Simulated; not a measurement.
# YOF: the cell at several levels of theory, part 2 of 4

Plane waves. Earlier steps stand in the parts before.

### 3 Relaxation with r2SCAN

It starts from the cell of step 2.

The input, input.yaml:

```yaml
crystal:
  lattice:
    - [3.8597822719, 0.0, 0.0]
    - [0.0, 3.8597822719, 0.0]
    - [0.0, 0.0, 5.499724159]
  atoms:
    - { symbol: "Y", position: [0.5, 0.0, 0.7095573202] }
    - { symbol: "Y", position: [0.0, 0.5, 0.2904426798] }
    - { symbol: O, position: [0.0, 0.0, 0.5] }
    - { symbol: O, position: [0.5, 0.5, 0.5] }
    - { symbol: F, position: [0.5, 0.5, 0.0] }
    - { symbol: F, position: [0.0, 0.0, 0.0] }
kpoints:
  mp_grid: { grid: [6, 6, 4] }
hamiltonian:
  xc: r2scan
scf:
  occupations: { method: fermi_dirac, width: 0.02 }
relax:
  f_tol: 0.005
  cell: {}
output:
  write_density: true
  write_potential: true
  elf: true
  volumetric_format: npy
```

Launch:

```bash
dft run input.yaml --threads 4 --pin off --max-ram 5529MiB --backend cpu --events-out ev --progress --plain --runs-dir out
```

Output:

```text
Warning: RAYON_NUM_THREADS=4 ignored (pool sized by the plan → 4); use --threads N
Engine: dft, aarch64-unknown-linux-gnu
Pseudopotentials: kind: paw
Pseudopotential: Y, paw, valence charge 11, recommended cutoff 500 eV (meta_gga), Y.paw
Pseudopotential: O, paw, valence charge 6, recommended cutoff 500 eV (meta_gga), O.paw
Pseudopotential: F, paw, valence charge 7, recommended cutoff 500 eV (meta_gga), F.paw
Functional definition: r2SCAN
  parameter k0 = 0.174
  parameter k1 = 0.065
  parameter a1 = 4.9479
  exchange = r2scan_x(k0 = k0, k1 = k1, a1 = a1)
  correlation = r2scan_c
Crystal: 6 atoms, lattice volume = 81.934 Å³
Basis set: ecut = 500 eV, 2081 PW (Γ), exchange–correlation on 120×120×180 points (64 copies of the dense FFT grid, shifted against one another)
Bands: 30, of which v1, the nominal top of the filled ones, is band 24 counted from 1 (23 counted from 0)
Symmetry: 16 space group operations
Space group: P4/nmm (ITA 129), of the structure as read, at distance tolerance 4.3e-5 Å
k-points: 30 of 144
Non-local potential: Y, projectors of the file, l = 0: 3, l = 1: 2, l = 2: 2, l = 3: 1
Non-local potential: O, projectors of the file, l = 0: 2, l = 1: 2, l = 2: 1
Non-local potential: F, projectors of the file, l = 0: 2, l = 1: 2, l = 2: 1
PAW form: soft (Blöchl's): semilocal exchange-correlation on the pseudo side does not see the compensation charge
PAW frozen core: Y, regenerated for the run's functional (the file was generated under x = pbe(κ = 0.804, μ = 0.2195149727645171), c = pbe(β = 0.06672455060314922))
PAW frozen core: O, regenerated for the run's functional (the file was generated under x = pbe(κ = 0.804, μ = 0.2195149727645171), c = pbe(β = 0.06672455060314922))
PAW frozen core: F, regenerated for the run's functional (the file was generated under x = pbe(κ = 0.804, μ = 0.2195149727645171), c = pbe(β = 0.06672455060314922))
PAW one-centre angular grid: Y, 590 points (default); XC on 160 Gauss nodes
PAW one-centre angular grid: O, 302 points (default); XC on 160 Gauss nodes
PAW one-centre angular grid: F, 302 points (default); XC on 160 Gauss nodes
Initial density: superposition of atomic densities (neutral atoms: chi_scale 0, normalization atom), corrected by the library's trained network
Initial wavefunctions: pseudopotential atomic-orbital guess
Functional: x = r2scan, c = r2scan; τ floored in thin density (d = 2e-4 eV/Å³)
SCF iter   1: F=—  HF=-10490.179455 eV  |F-HF|=—  |Δ(HF+E_count)|=         —  Δρ=1.01e-2  dr2=9.14e-2  dr2_τ=2.27e-1  ethr=1.77e-3  ⟨swp⟩=5.7  Hψ=3587  notcnv=0
preconditioner: auto → Resta (q_TF=auto, 2.496 Å⁻¹)  ε∞=3.3  [insulator: Δε(μ)=5.744 eV  Ē_g=17.999 eV  σ=0.020 eV  W_gap=1.00  n_scr=20 (ndim 8)  ℏωp=27.2 eV  f_vac=0.067  D(μ)=0.00/eV (n_scr^D=0)  ε∞_Penn≈3.3]
SCF iter   2: F=—  HF=-10490.312370 eV  |F-HF|=—  |Δ(HF+E_count)|=   1.33e-1  Δρ=4.73e-3  dr2=9.13e-3  dr2_τ=2.43e-3  ethr=1.90e-4  ⟨swp⟩=2.1  Hψ=1814  notcnv=0  defer=49
SCF iter   3: F=—  HF=-10490.311167 eV  |F-HF|=—  |Δ(HF+E_count)|=   1.20e-3  Δρ=1.90e-3  dr2=1.62e-3  dr2_τ=1.89e-4  ethr=1.90e-5  ⟨swp⟩=3.0  Hψ=1693  notcnv=0  defer=49
SCF iter   4: F=—  HF=-10490.310901 eV  |F-HF|=—  |Δ(HF+E_count)|=   2.66e-4  Δρ=2.62e-4  dr2=2.61e-5  dr2_τ=5.40e-6  ethr=3.37e-6  ⟨swp⟩=2.0  Hψ=1522  notcnv=0  defer=49
SCF iter   5: F=—  HF=-10490.310916 eV  |F-HF|=—  |Δ(HF+E_count)|=   1.52e-5  Δρ=8.09e-5  dr2=3.10e-6  dr2_τ=3.82e-7  ethr=5.43e-8  ⟨swp⟩=2.0  Hψ=1407  notcnv=0  defer=49
SCF iter   6: F=—  HF=-10490.310916 eV  |F-HF|=—  |Δ(HF+E_count)|=   3.92e-7  Δρ=2.42e-5  dr2=3.22e-7  dr2_τ=5.21e-8  ethr=6.45e-9  ⟨swp⟩=2.0  Hψ=1484  notcnv=0  defer=49
SCF iter   7: F=-10490.310916 eV  HF=-10490.310916 eV  |F-HF|=2.37e-8  |Δ(HF+E_count)|=   3.57e-8  Δρ=6.74e-6  dr2=3.76e-8  dr2_τ=3.12e-9  ethr=2.08e-10  ⟨swp⟩=8.4  Hψ=5230  notcnv=0
SCF 1 converged in 7 iterations: F = -10490.310916 eV  dr2 = 3.76e-8
relax step   1: F+E_penalty+E_count = -10490.31091582 eV  Δ(F+E_penalty+E_count) = +0.000e0 eV  max|allowed force component| = 5.811e-2 eV/Å  Δτ_max = 0.0000 Å  P = -2.860 GPa  Ω = 81.934 Å³  (7 SCF iters, dr2 threshold 1.00e-7 eV, accepted)
Crystal: 6 atoms, lattice volume = 79.239 Å³
Basis set: ecut = 500 eV, 1963 PW (Γ), exchange–correlation on 120×120×180 points (64 copies of the dense FFT grid, shifted against one another)
Initial density: handed on by an earlier stage of this run
Initial wavefunctions: those handed on with the density
iter 1 solved again at ethr=5.61e-5 eV; its pass at ethr=3.10e-3 eV (dr2=2.69e-2 eV) is discarded
SCF iter   1: F=—  HF=-10490.288640 eV  |F-HF|=—  |Δ(HF+E_count)|=         —  Δρ=4.50e-3  dr2=2.70e-2  dr2_τ=7.90e-2  ethr=5.61e-5  ⟨swp⟩=1.6  Hψ=4678  notcnv=0
preconditioner: auto → Resta (q_TF=auto, 2.510 Å⁻¹)  ε∞=3.4  [insulator: Δε(μ)=5.779 eV  Ē_g=18.003 eV  σ=0.020 eV  W_gap=1.00  n_scr=20 (ndim 8)  ℏωp=27.7 eV  f_vac=0.059  D(μ)=0.00/eV (n_scr^D=0)  ε∞_Penn≈3.4]
SCF iter   2: F=—  HF=-10490.327113 eV  |F-HF|=—  |Δ(HF+E_count)|=   3.85e-2  Δρ=2.38e-3  dr2=5.67e-3  dr2_τ=5.10e-4  ethr=5.61e-5  ⟨swp⟩=3.0  Hψ=1651  notcnv=0
SCF iter   3: F=—  HF=-10490.325672 eV  |F-HF|=—  |Δ(HF+E_count)|=   1.44e-3  Δρ=1.06e-3  dr2=1.85e-3  dr2_τ=9.45e-5  ethr=1.18e-5  ⟨swp⟩=3.0  Hψ=1621  notcnv=0
SCF iter   4: F=—  HF=-10490.325197 eV  |F-HF|=—  |Δ(HF+E_count)|=   4.75e-4  Δρ=3.36e-4  dr2=5.82e-5  dr2_τ=8.51e-6  ethr=3.85e-6  ⟨swp⟩=2.0  Hψ=1652  notcnv=0
SCF iter   5: F=—  HF=-10490.325216 eV  |F-HF|=—  |Δ(HF+E_count)|=   1.92e-5  Δρ=1.74e-4  dr2=1.80e-5  dr2_τ=2.20e-6  ethr=1.21e-7  ⟨swp⟩=2.0  Hψ=1561  notcnv=0
SCF iter   6: F=-10490.325215 eV  HF=-10490.325215 eV  |F-HF|=2.63e-7  |Δ(HF+E_count)|=   1.25e-6  Δρ=2.88e-5  dr2=3.88e-7  dr2_τ=6.66e-8  ethr=1.25e-9  ⟨swp⟩=7.0  Hψ=6344  notcnv=0
SCF 2 converged in 6 iterations: F = -10490.325215 eV  dr2 = 3.88e-7
relax step   2: F+E_penalty+E_count = -10490.32521538 eV  Δ(F+E_penalty+E_count) = -1.430e-2 eV  max|allowed force component| = 1.773e-1 eV/Å  Δτ_max = 0.0195 Å  P = +1.217 GPa  Ω = 79.239 Å³  energy of the carried Pulay correction = +1.816e-3 eV  (6 SCF iters, dr2 threshold 6.00e-7 eV, accepted)
Crystal: 6 atoms, lattice volume = 80.080 Å³
Basis set: ecut = 500 eV, 1979 PW (Γ), exchange–correlation on 120×120×180 points (64 copies of the dense FFT grid, shifted against one another)
iter 1 solved again at ethr=5.69e-6 eV; its pass at ethr=3.10e-3 eV (dr2=2.73e-3 eV) is discarded
SCF iter   1: F=—  HF=-10490.320569 eV  |F-HF|=—  |Δ(HF+E_count)|=         —  Δρ=1.60e-3  dr2=2.74e-3  dr2_τ=1.74e-2  ethr=5.69e-6  ⟨swp⟩=2.0  Hψ=4522  notcnv=0
preconditioner: auto → Resta (q_TF=auto, 2.505 Å⁻¹)  ε∞=3.4  [insulator: Δε(μ)=5.579 eV  Ē_g=17.947 eV  σ=0.020 eV  W_gap=1.00  n_scr=20 (ndim 8)  ℏωp=27.5 eV  f_vac=0.070  D(μ)=0.00/eV (n_scr^D=0)  ε∞_Penn≈3.4]
SCF iter   2: F=—  HF=-10490.329806 eV  |F-HF|=—  |Δ(HF+E_count)|=   9.24e-3  Δρ=9.84e-4  dr2=7.87e-4  dr2_τ=5.69e-5  ethr=5.69e-6  ⟨swp⟩=2.0  Hψ=1801  notcnv=0
SCF iter   3: F=—  HF=-10490.329625 eV  |F-HF|=—  |Δ(HF+E_count)|=   1.82e-4  Δρ=3.77e-4  dr2=2.07e-4  dr2_τ=1.84e-5  ethr=1.64e-6  ⟨swp⟩=2.0  Hψ=1560  notcnv=0
SCF iter   4: F=—  HF=-10490.329593 eV  |F-HF|=—  |Δ(HF+E_count)|=   3.19e-5  Δρ=1.24e-4  dr2=8.69e-6  dr2_τ=1.55e-6  ethr=4.32e-7  ⟨swp⟩=2.4  Hψ=1470  notcnv=0
SCF iter   5: F=—  HF=-10490.329596 eV  |F-HF|=—  |Δ(HF+E_count)|=   3.83e-6  Δρ=6.09e-5  dr2=2.32e-6  dr2_τ=2.98e-7  ethr=1.81e-8  ⟨swp⟩=2.0  Hψ=1477  notcnv=0
SCF iter   6: F=-10490.329596 eV  HF=-10490.329596 eV  |F-HF|=3.42e-8  |Δ(HF+E_count)|=   1.09e-7  Δρ=1.49e-5  dr2=1.01e-7  dr2_τ=3.50e-8  ethr=1.25e-9  ⟨swp⟩=6.8  Hψ=5870  notcnv=0
SCF 3 converged in 6 iterations: F = -10490.329596 eV  dr2 = 1.01e-7
relax step   3: F+E_penalty+E_count = -10490.32959637 eV  Δ(F+E_penalty+E_count) = -4.381e-3 eV  max|allowed force component| = 5.137e-2 eV/Å  Δτ_max = 0.0116 Å  P = +0.069 GPa  Ω = 80.080 Å³  energy of the carried Pulay correction = +1.242e-3 eV  (6 SCF iters, dr2 threshold 6.00e-7 eV, accepted)
Crystal: 6 atoms, lattice volume = 80.113 Å³
iter 1 solved again at ethr=1.22e-7 eV; its pass at ethr=3.10e-3 eV (dr2=5.86e-5 eV) is discarded
SCF iter   1: F=—  HF=-10490.329451 eV  |F-HF|=—  |Δ(HF+E_count)|=         —  Δρ=3.21e-4  dr2=5.80e-5  dr2_τ=5.46e-4  ethr=1.22e-7  ⟨swp⟩=2.0  Hψ=4401  notcnv=0
preconditioner: auto → Resta (q_TF=auto, 2.505 Å⁻¹)  ε∞=3.4  [insulator: Δε(μ)=5.615 eV  Ē_g=17.943 eV  σ=0.020 eV  W_gap=1.00  n_scr=20 (ndim 8)  ℏωp=27.5 eV  f_vac=0.068  D(μ)=0.00/eV (n_scr^D=0)  ε∞_Penn≈3.4]
SCF iter   2: F=—  HF=-10490.329673 eV  |F-HF|=—  |Δ(HF+E_count)|=   2.22e-4  Δρ=1.44e-4  dr2=8.82e-6  dr2_τ=1.70e-6  ethr=1.21e-7  ⟨swp⟩=2.0  Hψ=1620  notcnv=0
SCF iter   3: F=—  HF=-10490.329673 eV  |F-HF|=—  |Δ(HF+E_count)|=   3.86e-7  Δρ=5.57e-5  dr2=1.41e-6  dr2_τ=2.43e-7  ethr=1.84e-8  ⟨swp⟩=2.7  Hψ=1569  notcnv=0
SCF iter   4: F=-10490.329673 eV  HF=-10490.329673 eV  |F-HF|=5.57e-8  |Δ(HF+E_count)|=   2.80e-7  Δρ=1.21e-5  dr2=8.58e-8  dr2_τ=9.92e-9  ethr=3.44e-10  ⟨swp⟩=6.4  Hψ=5853  notcnv=0
SCF 4 converged in 4 iterations: F = -10490.329673 eV  dr2 = 8.58e-8
relax step   4: F+E_penalty+E_count = -10490.32967316 eV  Δ(F+E_penalty+E_count) = -7.679e-5 eV  max|allowed force component| = 1.458e-2 eV/Å  Δτ_max = 0.0022 Å  P = -0.080 GPa  Ω = 80.113 Å³  energy of the carried Pulay correction = +1.220e-3 eV  (4 SCF iters, dr2 threshold 1.65e-7 eV, accepted)
Crystal: 6 atoms, lattice volume = 80.078 Å³
iter 1 solved again at ethr=2.01e-8 eV; its pass at ethr=3.10e-3 eV (dr2=9.66e-6 eV) is discarded
SCF iter   1: F=—  HF=-10490.329699 eV  |F-HF|=—  |Δ(HF+E_count)|=         —  Δρ=1.04e-4  dr2=9.40e-6  dr2_τ=2.88e-5  ethr=2.01e-8  ⟨swp⟩=2.0  Hψ=4380  notcnv=0
preconditioner: auto → Resta (q_TF=auto, 2.505 Å⁻¹)  ε∞=3.4  [insulator: Δε(μ)=5.629 eV  Ē_g=17.947 eV  σ=0.020 eV  W_gap=1.00  n_scr=20 (ndim 8)  ℏωp=27.5 eV  f_vac=0.068  D(μ)=0.00/eV (n_scr^D=0)  ε∞_Penn≈3.4]
SCF iter   2: F=—  HF=-10490.329716 eV  |F-HF|=—  |Δ(HF+E_count)|=   1.67e-5  Δρ=3.56e-5  dr2=9.28e-7  dr2_τ=2.18e-7  ethr=1.96e-8  ⟨swp⟩=2.0  Hψ=1439  notcnv=0
SCF iter   3: F=—  HF=-10490.329716 eV  |F-HF|=—  |Δ(HF+E_count)|=   2.08e-7  Δρ=1.49e-5  dr2=2.60e-7  dr2_τ=1.55e-8  ethr=1.93e-9  ⟨swp⟩=2.7  Hψ=1568  notcnv=0
SCF iter   4: F=-10490.329715 eV  HF=-10490.329715 eV  |F-HF|=1.80e-9  |Δ(HF+E_count)|=   7.94e-8  Δρ=4.06e-6  dr2=1.37e-8  dr2_τ=1.01e-9  ethr=5.85e-11  ⟨swp⟩=6.3  Hψ=5697  notcnv=0
SCF 5 converged in 4 iterations: F = -10490.329715 eV  dr2 = 1.37e-8
relax step   5: F+E_penalty+E_count = -10490.32971548 eV  Δ(F+E_penalty+E_count) = -4.231e-5 eV  max|allowed force component| = 9.302e-4 eV/Å  Δτ_max = 0.0004 Å  P = +0.001 GPa  Ω = 80.078 Å³  energy of the carried Pulay correction = +1.244e-3 eV  (4 SCF iters, dr2 threshold 2.81e-8 eV, accepted)
Basis set: ecut = 500 eV, 1979 PW (Γ), exchange–correlation on 120×120×160 points (64 copies of the dense FFT grid, shifted against one another)
Initial wavefunctions: pseudopotential atomic-orbital guess (no wavefunctions were taken with the density)
iter 1 solved again at ethr=8.83e-8 eV; its pass at ethr=3.10e-3 eV (dr2=4.24e-5 eV) is discarded
SCF iter   1: F=—  HF=-10490.328383 eV  |F-HF|=—  |Δ(HF+E_count)|=         —  Δρ=9.08e-5  dr2=6.59e-7  dr2_τ=3.06e-6  ethr=8.83e-8  ⟨swp⟩=3.4  Hψ=5999  notcnv=0
preconditioner: auto → Resta (q_TF=auto, 2.505 Å⁻¹)  ε∞=3.4  [insulator: Δε(μ)=5.626 eV  Ē_g=17.947 eV  σ=0.020 eV  W_gap=1.00  n_scr=20 (ndim 8)  ℏωp=27.5 eV  f_vac=0.067  D(μ)=0.00/eV (n_scr^D=0)  ε∞_Penn≈3.4]
SCF iter   2: F=—  HF=-10490.328387 eV  |F-HF|=—  |Δ(HF+E_count)|=   3.61e-6  Δρ=4.62e-5  dr2=1.91e-7  dr2_τ=2.74e-7  ethr=1.37e-9  ⟨swp⟩=2.4  Hψ=1508  notcnv=0
SCF iter   3: F=—  HF=-10490.328387 eV  |F-HF|=—  |Δ(HF+E_count)|=   3.37e-7  Δρ=1.11e-5  dr2=3.77e-8  dr2_τ=1.18e-8  ethr=3.98e-10  ⟨swp⟩=2.0  Hψ=1552  notcnv=0
SCF iter   4: F=—  HF=-10490.328387 eV  |F-HF|=—  |Δ(HF+E_count)|=   2.83e-9  Δρ=1.26e-6  dr2=8.37e-10  dr2_τ=1.05e-10  ethr=7.85e-11  ⟨swp⟩=2.0  Hψ=1559  notcnv=0
SCF iter   5: F=—  HF=-10490.328387 eV  |F-HF|=—  |Δ(HF+E_count)|=  2.07e-10  Δρ=3.42e-7  dr2=1.18e-10  dr2_τ=1.22e-11  ethr=1.74e-12  ⟨swp⟩=2.0  Hψ=1394  notcnv=0
SCF iter   6: F=-10490.328387 eV  HF=-10490.328387 eV  |F-HF|=2.00e-11  |Δ(HF+E_count)|=  1.82e-11  Δρ=2.44e-7  dr2=3.25e-11  dr2_τ=3.27e-12  ethr=1.00e-12  ⟨swp⟩=6.0  Hψ=3873  notcnv=0
SCF 6 converged in 6 iterations: F = -10490.328387 eV  dr2 = 3.25e-11
relax step   6: F+E_penalty+E_count = -10490.32838737 eV  Δ(F+E_penalty+E_count) = +1.328e-3 eV  max|allowed force component| = 7.617e-4 eV/Å  Δτ_max = 0.0000 Å  P = +0.018 GPa  Ω = 80.078 Å³  stress off target by 2.02e-2 GPa  SCF on the basis re-selected at this cell (its energy is not comparable with the rows above)  (6 SCF iters)
basis re-selected at this cell: Δ(F+E_penalty+E_count) = +1.328e-3 eV, ΔP = +0.017 GPa vs the last step (what re-selecting the basis moved, of the pressure what is left beyond the Pulay correction that the steps carried, after the strain that the cell walked since its last selection, with what the two solves' SCF thresholds leave and, on support functions, any second-order correction that the steps lacked; it is no measure of the basis error at this ecutwfc). The dense FFT grid was sized anew with the basis: this SCF ran on 30×30×40 points, the steps before it on 30×30×45, so part of this shift can come from that change (see relax.cell in the input reference). This SCF's stress stands 2.02e-2 GPa from its target on what of the cell is left free (relax.cell.stress_tol is 5.00e-2 GPa) and its largest allowed force component is 7.62e-4 eV/Å (relax.f_tol is 5.00e-3 eV/Å): within both
SCF converged after 6 iterations
Free energy (F): -10490.328387 eV
Harris-Foulkes:  -10490.328387 eV  (|F-HF|=2.00e-11)
Internal energy: -10490.328387 eV  (E = F + TS)
E sigma→0 (E₀):  -10490.328387 eV
Fermi energy:    10.776025 eV
--- Per-component energies (eV) ---
  E_band       = -255.946959
  E_kinetic    = 1385.642790
  E_local      = -2791.294593  (includes V_loc(G=0)·N_el)
  E_nonlocal   = 338.783745
  E_hartree    = 982.262084
  E_xc         = -647.868023
  E_vxc        = -896.869042  (∫ρ·V_xc dr)
  E_paw        = -6409.377609  (= ΣΔE_a)
  E_vpaw       = -311.900411  (= ΣTr[D̂ρ^β])
  E_aug_tail   = 0.004537  (compensation charges beyond the density's cutoff)
  E_vtau       = 55.161678  (kinetic-family band-sum trace: ∫τ·v_τ [+ j·A + Jᵃ·Aᵃ] dr)
  E_ewald      = -3348.046747
  E_core_change = -0.434572  (= ΣΔE_core)
  E_smearing   = -0.000000  (= −TS)
  E_closure    = 0.000000  (closes the sum)
  Σ components = -10490.328387   (vs F -10490.328387, Δ=0.00e0)
--- Forces (eV/Å), atoms counted from 1 ---
  atom   1  Y      0.00000000     0.00000000     0.00076166
  atom   2  Y     -0.00000000     0.00000000    -0.00076166
  atom   3  O      0.00000000     0.00000000    -0.00000000
  atom   4  O     -0.00000000     0.00000000     0.00000000
  atom   5  F      0.00000000     0.00000000     0.00000000
  atom   6  F     -0.00000000     0.00000000    -0.00000000
  max |Σ_I F_I| component: 1.08e-19 eV/Å
--- Stress (GPa, compression-positive) ---
        0.020247       0.000000       0.000000
        0.000000       0.020247       0.000000
        0.000000       0.000000       0.014783
  P = ⅓ Tr σ = 0.0184 GPa (0.184 kbar)
--- Band table (eV; the first three rows and the last of 30) ---
  k-point 0: bands = ["-33.1966", "-33.1083", "-16.2029", "-15.3711", "-13.0710", "-12.5963", "-12.5963", "-12.4082", "-12.3539", "-12.3539", "-8.4691", "-8.0480", "2.8249", "2.9915", "2.9915", "3.3165", "4.7868", "4.7868", "5.5299", "5.5299", "6.3729", "6.9181", "7.7312", "7.7312", "13.5678", "14.1464", "14.3065", "14.7323", "16.0037", "16.1459"]
  k-point 1: bands = ["-33.1906", "-33.1144", "-16.1922", "-15.3696", "-13.2381", "-12.5806", "-12.5806", "-12.3703", "-12.3703", "-12.2140", "-8.4815", "-8.1043", "3.0227", "3.0227", "3.1254", "3.5850", "4.6499", "4.6499", "5.6108", "5.6108", "5.8956", "6.4877", "7.7868", "7.7868", "13.9358", "14.2621", "14.4198", "15.0530", "15.8144", "16.6264"]
  k-point 2: bands = ["-33.1835", "-33.1216", "-16.1812", "-15.3680", "-13.3593", "-12.5620", "-12.5620", "-12.3896", "-12.3896", "-12.0644", "-8.4936", "-8.1619", "3.0571", "3.0571", "3.5538", "3.9454", "4.5278", "4.5278", "5.3045", "5.6752", "5.6752", "5.9771", "7.8410", "7.8410", "14.1475", "14.5691", "14.8118", "15.5558", "15.5920", "16.4547"]
  k-point 29: bands = ["-33.1184", "-33.1184", "-15.8843", "-15.8843", "-13.5396", "-13.5396", "-12.6145", "-12.6145", "-12.1861", "-12.1861", "-7.4955", "-7.4955", "2.7726", "2.7726", "3.8955", "3.8955", "4.9665", "4.9665", "5.0735", "5.0735", "7.1699", "7.1699", "7.6282", "7.6282", "14.0318", "14.0318", "15.4183", "15.4183", "15.4974", "15.4974"]
--- Relaxed structure (5 steps of the walk, 5 accepted, 1 SCFs on fresh bases) ---
  F+E_penalty+E_count = -10490.32838737 eV   max|allowed force component| = 7.617e-4 eV/Å   (the final SCF, on the basis selected at the relaxed cell)
  cell:  # Å, volume = 80.0781 Å³
    - [3.8331251876286965, 7.166975811989016e-34, 0.0]
    - [-3.957882164829755e-34, 3.8331251876286965, 0.0]
    - [0.0, 0.0, 5.450143464432504]
  atoms:
    - { symbol: Y, position: [0.5, -3.7195632620426814e-35, 0.7113252814754971] }
    - { symbol: Y, position: [1.870826622367144e-34, 0.5, 0.288674718524503] }
    - { symbol: O, position: [2.61733809626881e-34, 3.755297057573222e-35, 0.5000000000000001] }
    - { symbol: O, position: [0.5, 0.5, 0.5000000000000001] }
    - { symbol: F, position: [0.5, 0.5, 1.0514002919813266e-19] }
    - { symbol: F, position: [-3.873218582824007e-34, 3.735805896374745e-35, 1.0514002919813269e-19] }
```

Run time: 18 s. Hardware: 4 threads of Arm Neoverse V1, shared host; peak memory 0.61 GiB.

Ionic steps:

```csv
step,energy change (meV/atom),largest force (eV/Å),pressure (GPa),volume (Å³/atom)
1,0.0,0.0581,-2.86,13.656
2,-2.4,0.1773,1.22,13.206
3,-3.1,0.0514,0.07,13.347
4,-3.1,0.0146,-0.08,13.352
5,-3.1,0.0009,0.00,13.346
6,-2.9,0.0008,0.02,13.346
```

Step 6 solves the same cell on a plane-wave basis chosen anew, so the energy can jump there without a move.

The table lists every geometry solved, with passes on a fresh basis, whose energies don't compare exactly with the rows above.

|  | before | after | change |
| --- | --- | --- | --- |
| a (Å) | 3.860 | 3.833 | -0.69 % |
| c (Å) | 5.500 | 5.450 | -0.90 % |
| volume (Å³/atom) | 13.656 | 13.346 | -2.27 % |
| shortest distance (Å) | 2.248 | 2.236 | -0.53 % |
| space group | P4/nmm | P4/nmm | same |

Density in a lattice plane of the grid's cell (edges 3.83 and 5.45 Å, at 0.000 of the third edge), which holds Y and O and F.

Ten even steps from ' ' (0.01 e/Å³) to '@' (13.99 e/Å³):
```
**==::                      ::==
::..                          ..
                ..              
            ..::::::..          
          ..::::::::::..        
          ..::::::::::..        
            ..::::::..          
....        ..........        ..
==--..                      ..--
++==::                      ::==
==--..                      ..--
....                          ..
                                
                                
                                
                                
                                
::..                          ..
**==::                      ::==
@@##--                      --##
```
Columns run along the first of these edges and rows up along the second, over one cell in 16 and 20 even steps from the bottom left corner. Atoms in the plane (fractional): Y at (0.50, 0.71), O at (0.00, 0.50), F at (1.00, 0.00).

ELF in the same plane.

Ten even steps from ' ' (0.01) to '@' (0.88):
```
##%%@@%%==      ..      ==%%@@%%
@@@@%%++..  ::++**++::  ..++%%@@
####==..  ==%%@@@@@@%%==  ..==##
::....  --%%@@@@@@@@@@%%--  ....
      ..**@@@@##++##@@@@**..    
==--::..++@@@@**==**@@@@++..::--
%%%%++::--%%@@@@%%@@@@%%--::++%%
@@@@%%++..==%%@@@@@@%%==..++%%@@
**##@@%%--..==##%%##==..--%%@@##
::++%%@@**..  ..::..  ..**@@%%++
**##@@%%##::          ::##%%@@##
@@@@@@%%**--          --**%%@@@@
%%%%##**==::          ::==**##%%
====--::..              ..::--==
                                
::::..                      ..::
####**==..              ..==**##
@@@@%%##==..          ..==##%%@@
##%%@@%%**::          ::**%%@@%%
==**%%%%**::          ::**%%%%**
```
Columns run along the first of these edges and rows up along the second, over one cell in 16 and 20 even steps from the bottom left corner. Atoms in the plane (fractional): Y at (0.50, 0.71), O at (0.00, 0.50), F at (1.00, 0.00).

Both are smooth fields of the valence electrons: close to the nuclei they are not physical.

The highest ELF values outside the cores: 0.83 in the shell around O, 0.6 Å from O; 0.82 in the shell around F, 0.5 Å from F.

(Part 2 of 4 ends here.)
